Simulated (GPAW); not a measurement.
# GeSe (Fm-3m) in GPAW: single point with LDA

Aim: the single point of GeSe with LDA.

Program: GPAW 26.7.0. These are calculated values, not measurements. Logs are shortened: lines on timing, memory, paths and dates and some standing lists are left out, and cuts for length are marked. The log counts tension as positive stress, the text compression.

## 1. The structure

It takes space group Fm-3m (No. 225, cubic). Conventional cell: a = 5.617 Å, b = 5.617 Å, c = 5.617 Å, α = 90.00°, β = 90.00°, γ = 90.00°. Se (site symmetry m-3m) is surrounded by 6 Ge at 2.81 Å. Around Ge (site symmetry m-3m) lie 6 Se at 2.81 Å.

Measurements of this composition are mostly on another form, of space group No. 62.

## 2. Single point, LDA

The input, run.py:

```python
from ase.dft.bandgap import bandgap
from ase.io import write
from ase.spacegroup import crystal
from ase.units import GPa
from gpaw import GPAW, PW

# Se 4b
# Ge 4a
atoms = crystal(['Se', 'Ge'],
                basis=[[0.5, 0.0, 0.0],
                       [0.0, 0.0, 0.0]],
                spacegroup=225, setting=1,  # Fm-3m
                cellpar=[5.61690731, 5.61690731, 5.61690731, 90.0, 90.0, 90.0],
                primitive_cell=True)

calc = GPAW(mode=PW(450),
            xc='LDA',
            kpts={'size': (7, 7, 7), 'gamma': True},
            occupations={'name': 'fermi-dirac', 'width': 0.05},
            nbands=13,
            maxiter=120,
            txt='gpaw.txt')
atoms.calc = calc
energy = atoms.get_potential_energy()
forces = atoms.get_forces()
stress = atoms.get_stress()
calc.write('gs.gpw')
write('result.traj', atoms)
print(f'Energy: {energy:.6f} eV')
print('Forces (eV/A):')
print(forces.round(4))
print('Stress (GPa):', (stress / GPa).round(3))
print('Fermi level:', round(calc.get_fermi_level(), 4), 'eV')
print(f'Gap: {bandgap(calc)[0]:.4f} eV, direct: {bandgap(calc, direct=True)[0]:.4f} eV')
```

Potentials or basis: the program's PAW data sets (release 1.2.1) made for this functional, pw.

The run is started by

```bash
> OMP_NUM_THREADS=1 python run.py
```

gpaw.txt:

```text
__  _  _
 | _ |_)|_||  |
 |__||  | ||/\| - 26.7.0

Input parameters:
  mode=PW(ecut=450.00000000000006),
  kpts=MonkhorstPack(size=(7, 7, 7), gamma=True),
  maxiter=120,
  nbands=13,
  occupations=Occupations(name='fermi-dirac', width=0.05),
  xc=XC(name='LDA')

Diagonalizing LCAO Hamiltonian
Converting LCAO to pw mode

                Se

       Ge

Atoms  # Å, Bohr magnetons
|   | symbol |        x |        y |        z |    initial magnetic moments |
|---|--------|----------|----------|----------|-----------------------------|
| 0 |     Se | 2.808454 | 2.808454 | 2.808454 | ( 0.0000,  0.0000,  0.0000) |
| 1 |     Ge | 0.000000 | 0.000000 | 0.000000 | ( 0.0000,  0.0000,  0.0000) |

Unit cell  # Å
| periodic |        x |        y |        z |  lengths |    angles |
|----------|----------|----------|----------|----------|-----------|
|      yes | 0.000000 | 2.808454 | 2.808454 | 3.971753 | 60.000000 |
|      yes | 2.808454 | 0.000000 | 2.808454 | 3.971753 | 60.000000 |
|      yes | 2.808454 | 2.808454 | 0.000000 | 3.971753 | 60.000000 |

Number of symmetries: 48
Symmetry operations  # r_c * U_cc + t_c -> r_c
|    | kind |            matrix            |
|----|------|------------------------------|
|  0 |  σ   |  1, 0, 0,  1, 0,-1,  1,-1, 0 |
|  1 |  C2  |  1, 0, 0,  1,-1, 0,  1, 0,-1 |
|  2 |  E   |  1, 0, 0,  0, 1, 0,  0, 0, 1 |
|  3 |  σ   |  1, 0, 0,  0, 0, 1,  0, 1, 0 |
|  4 |  C4  |  1, 0,-1,  1, 0, 0,  1,-1, 0 |
|  5 |  S6  |  1, 0,-1,  1,-1, 0,  1, 0, 0 |
|  6 |  σ   |  1, 0,-1,  0, 1,-1,  0, 0,-1 |
|  7 |  C3  |  1, 0,-1,  0, 0,-1,  0, 1,-1 |
|  8 |  S6  |  1,-1, 0,  1, 0, 0,  1, 0,-1 |
|  9 |  C4  |  1,-1, 0,  1, 0,-1,  1, 0, 0 |
| 10 |  C3  |  1,-1, 0,  0,-1, 1,  0,-1, 0 |
| 11 |  σ   |  1,-1, 0,  0,-1, 0,  0,-1, 1 |
| 12 |  σ   |  0, 1, 0,  1, 0, 0,  0, 0, 1 |
| 13 |  C4  |  0, 1, 0,  0, 1,-1, -1, 1, 0 |
| 14 |  C3  |  0, 1, 0,  0, 0, 1,  1, 0, 0 |
| 15 |  S6  |  0, 1, 0, -1, 1, 0,  0, 1,-1 |
| 16 |  C2  |  0, 1,-1,  1, 0,-1,  0, 0,-1 |
| 17 |  σ   |  0, 1,-1,  0, 1, 0, -1, 1, 0 |
| 18 |  S4  |  0, 1,-1,  0, 0,-1,  1, 0,-1 |
| 19 |  C4  |  0, 1,-1, -1, 1, 0,  0, 1, 0 |
| 20 |  C3  |  0, 0, 1,  1, 0, 0,  0, 1, 0 |
| 21 |  σ   |  0, 0, 1,  0, 1, 0,  1, 0, 0 |
| 22 |  S6  |  0, 0, 1,  0,-1, 1, -1, 0, 1 |
| 23 |  C4  |  0, 0, 1, -1, 0, 1,  0,-1, 1 |
| 24 |  S4  |  0, 0,-1,  1, 0,-1,  0, 1,-1 |
| 25 |  C3  |  0, 0,-1,  0, 1,-1,  1, 0,-1 |
| 26 |  C2  |  0, 0,-1,  0,-1, 0, -1, 0, 0 |
| 27 |  S6  |  0, 0,-1, -1, 0, 0,  0,-1, 0 |
| 28 |  S4  |  0,-1, 1,  1,-1, 0,  0,-1, 0 |
| 29 |  C4  |  0,-1, 1,  0, 0, 1, -1, 0, 1 |
| 30 |  C2  |  0,-1, 1,  0,-1, 0,  1,-1, 0 |
| 31 |  σ   |  0,-1, 1, -1, 0, 1,  0, 0, 1 |
| 32 |  C3  |  0,-1, 0,  1,-1, 0,  0,-1, 1 |
| 33 |  S6  |  0,-1, 0,  0, 0,-1, -1, 0, 0 |
| 34 |  S4  |  0,-1, 0,  0,-1, 1,  1,-1, 0 |
| 35 |  C2  |  0,-1, 0, -1, 0, 0,  0, 0,-1 |
| 36 |  C2  | -1, 1, 0,  0, 1, 0,  0, 1,-1 |
| 37 |  S6  | -1, 1, 0,  0, 1,-1,  0, 1, 0 |
| 38 |  S4  | -1, 1, 0, -1, 0, 1, -1, 0, 0 |
| 39 |  C3  | -1, 1, 0, -1, 0, 0, -1, 0, 1 |
| 40 |  S6  | -1, 0, 1,  0, 0, 1,  0,-1, 1 |
| 41 |  C2  | -1, 0, 1,  0,-1, 1,  0, 0, 1 |
| 42 |  C3  | -1, 0, 1, -1, 1, 0, -1, 0, 0 |
| 43 |  S4  | -1, 0, 1, -1, 0, 0, -1, 1, 0 |
| 44 |  C2  | -1, 0, 0,  0, 0,-1,  0,-1, 0 |
| 45 |  i   | -1, 0, 0,  0,-1, 0,  0, 0,-1 |
| 46 |  σ   | -1, 0, 0, -1, 1, 0, -1, 0, 1 |
| 47 |  C2  | -1, 0, 0, -1, 0, 1, -1, 1, 0 |

BZ-sampling:
  Number of BZ points: 343
  Number of IBZ points: 20

  Monkhorst-Pack size: [7, 7, 7]
  Monkhorst-Pack shift: [0, 0, 0]

K-points  # in reciprocal-cell coordinates
|     |                                coordinates |     weight |
|-----|--------------------------------------------|------------|
|   0 | (  0.00000000,   0.00000000,   0.00000000) | 0.00291545 |
|   1 | (  0.14285714,   0.14285714,   0.00000000) | 0.01749271 |
|   2 | (  0.14285714,   0.14285714,   0.14285714) | 0.02332362 |
|   3 | (  0.28571429,   0.14285714,   0.14285714) | 0.03498542 |
|   4 | (  0.28571429,   0.28571429,   0.00000000) | 0.01749271 |
|   5 | (  0.28571429,   0.28571429,   0.14285714) | 0.06997085 |
|   6 | (  0.28571429,   0.28571429,   0.28571429) | 0.02332362 |
|   7 | (  0.42857143,  -0.28571429,  -0.28571429) | 0.03498542 |
|   8 | (  0.42857143,   0.28571429,  -0.42857143) | 0.13994169 |
|   9 | (  0.42857143,   0.28571429,  -0.28571429) | 0.06997085 |
| ... |                                            |            |
|  19 | (  0.42857143,   0.42857143,   0.42857143) | 0.02332362 |

Plane wave coefficients: 975
Cutoff: 450.00000000000006 eV

Spin-components: 1 (collinear spins)
Bands:           13
Projectors:      10
Spin-degeneracy: 2
Datatype:        complex128

Parallelization:
  kpt:    1
  domain: 1
  band:   1

Density:
  Valence electrons: 10.0
  Components: 1
  Grid points: [20 20 20]
  Charge: 0.0  # |e|

Potential:
  Grid points: [20 20 20]

species:
  Se:
    name:    Selenium
    Z:       34.0
    valence: 6
    core:    28
    charge:  0.0  # [|e|]
    compensation charges:
      type: gauss
      rc: 0.27  # [Å]
      lmax: 2
    cutoffs:
      filter: 1.77  # [Å]
      core: 2.67  # [Å]
    projectors
    | kind |    occ | energy [eV] | rcut [Å] |
    |------|--------|-------------|----------|
    |   4s |  2.000 |     -17.472 |    0.847 |
    |   4p |  4.000 |      -6.656 |    1.005 |
    |    s |        |       9.739 |    0.847 |
    |    p |        |      20.555 |    1.005 |
    |    d |        |       0.000 |    0.847 |

    Using partial waves for Se as LCAO basis

  Ge:
    name:    Germanium
    Z:       32.0
    valence: 4
    core:    28
    charge:  0.0  # [|e|]
    compensation charges:
      type: gauss
      rc: 0.32  # [Å]
      lmax: 2
    cutoffs:
      filter: 1.77  # [Å]
      core: 3.42  # [Å]
    projectors
    | kind |    occ | energy [eV] | rcut [Å] |
    |------|--------|-------------|----------|
    |   4s |  2.000 |     -11.940 |    1.005 |
    |   4p |  2.000 |      -4.047 |    1.005 |
    |    s |        |      15.272 |    1.005 |
    |    p |        |      23.164 |    1.005 |
    |    d |        |       0.000 |    1.005 |

    Using partial waves for Ge as LCAO basis

Reference energy: -123034.991355  # eV

eigensolver:
  PPCG
  Converge bands: occupied
  niter=2

density mixing:
  MSR1-Mixer
  Pratt-step length: 0.05
  Maximum mixing coefficient: 0.75
  Old densities: 10
  SVD Regularization: 0.005
  Good broyden scale: 1.0
  Trust region scale: 1.0
  Backstep threshold: 4.0
  History deletion threshold: 6.0
  Fourier metric: weight=20.0, sigma=0.015

occupation numbers:
  Fermi-Dirac:
    width: 0.0500  # eV

poisson solver:
  ecut: 3600.0000000000005  # eV

xc functional:
  name: None

convergence criteria:
- Maximum [total energy] change in last 3 cyles: 0.0005 eV / valence electron
- Maximum integral of absolute [dens]ity change: 0.0001 electrons / valence electron
- Maximum integral of absolute [eigenst]ate change: 4e-08 eV^2 / valence electron
maximum number of iterations: 120

SCF iterations
|iter     | |      energy | eigst |  dens |
|---------|-|-------------|-------|-------|
|iter:   1| |   -9.906048 | -0.66 |       |
|iter:   2| |   -9.886340 | -2.78 | -1.14 |
|iter:   3| |   -9.816642 | -2.83 | -1.19 |
|iter:   4| |   -9.816016 | -4.38 | -1.80 |
|iter:   5| |   -9.815854c| -5.05 | -2.22 |
|iter:   6| |   -9.815851c| -6.20 | -3.28 |
|iter:   7| |   -9.815851c| -7.24 | -4.07c|
|iter:   8| |   -9.815851c| -7.66c| -4.57c|

Converged in 8 steps
Energy contributions relative to reference atoms: (reference = -123034.991355)

Energy contributions:
  Kinetic:          10.999568
  Coulomb:         -11.329989
  Zero:             -0.035609
  External:          0.000000
  Xc:               -9.449814
  Entropy:          -0.000015
  Spinorbit:         0.000000
  ----------------------------
  Free energy:      -9.815859
  Extrapolated:     -9.815851

dipole moment: (-18.559447, -18.559447, -18.559447)  # |e|*Ang

Fermi level: 6.600
Eigenvalues  # (at kpt = [0.000, 0.000, 0.000])
| band index |      eig [eV] | occ [0-2] |
|------------|---------------|-----------|
|          0 |        -8.391 |     2.000 |
|          1 |         0.926 |     2.000 |
|          2 |         4.247 |     2.000 |
|          3 |         4.247 |     2.000 |
|          4 |         4.247 |     2.000 |
|          5 |        10.558 |     0.000 |
|          6 |        10.558 |     0.000 |
|          7 |        10.558 |     0.000 |
|          8 |        12.547 |     0.000 |
|          9 |        12.547 |     0.000 |
|         10 |        12.547 |     0.000 |
|         11 |        14.971 |     0.000 |
|         12 |        14.980 |     0.000 |

Gap: 0.829 eV
Transition (v -> c):
  (s=0, k=19, n=4, [0.43, 0.43, 0.43]) -> (s=0, k=19, n=5, [0.43, 0.43, 0.43])
No difference between direct/indirect transitions

Forces  # eV/Ang
|        x |       y |       z |
|----------|---------|---------|
| -0.00000 | 0.00000 | 0.00000 |  # Se   0
|  0.00000 | 0.00000 | 0.00000 |  # Ge   1

Stress tensor  # eV/Ang^3
|         x |        y |         z |
|-----------|----------|-----------|
|  0.023705 | 0.000000 | -0.000000 |
|  0.000000 | 0.023705 |  0.000000 |
| -0.000000 | 0.000000 |  0.023705 |

# Writing to gs.gpw (mode='')
```

Run time: 4.6 s. Hardware: 1 thread of Arm Neoverse V1, shared host; peak memory 0.13 GiB.

Results:

* Free energy: -9.8159 eV
* Pressure: -3.8 GPa

Caveat: the cutoff is short for stress and forces, so pressures can be off by a GPa or more; this odd mesh misses L, where the gap lies, so gap, dielectric constants and Born charges aren't listed.
